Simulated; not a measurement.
SmCo5: equation of state with PBEsol

The system is SmCo5.

```
CELL_PARAMETERS angstrom
5.00200 0.00000 0.00000
-2.50100 4.33186 0.00000
0.00000 0.00000 3.96400
ATOMIC_POSITIONS crystal
Sm 0.00000 0.00000 0.00000
Co 0.00000 0.50000 0.50000
Co 0.50000 0.50000 0.50000
Co 0.50000 0.00000 0.50000
Co 0.66667 0.33333 0.00000
Co 0.33333 0.66667 0.00000
```

```yaml
Program: an electronic-structure code
Task: equation of state
Functional: PBEsol
Potentials_or_basis: built-in PAW
Cutoff: 420 eV
Density_cutoff: 1680 eV
k_mesh: 6 × 6 × 7
Occupations: fermi-dirac, width 0.05 eV
Spin: collinear spin, ferromagnetic start
Starting_moments: "[5.0, 2.0, 2.0, 2.0, 2.0, 2.0] μB"
```

- Equilibrium volume: 13.37 Å³/atom (rough: see the caveat)
- Bulk modulus at fixed shape and positions: 160 GPa (rough)

Energy against volume, from the lowest point:
```csv
volume (Å³/atom),energy (meV/atom)
13.456,0.00
13.743,4.71
14.029,14.64
14.315,29.29
14.602,48.14
14.888,70.70
15.174,96.54
```

All runs of the series together: 25 min on 2 threads of Arm Neoverse V1, with other jobs on the host.

Caveat: the minimum lies near or beyond the end of the volumes run; the cell was scaled at fixed shape and fractional positions, which overstates the stiffness of a crystal with free parameters, most of all of layers and chains; without U or exact exchange the f levels are misplaced, which can close gaps and shift moments and volumes. The state reached can hang on the start; a lower one may exist.
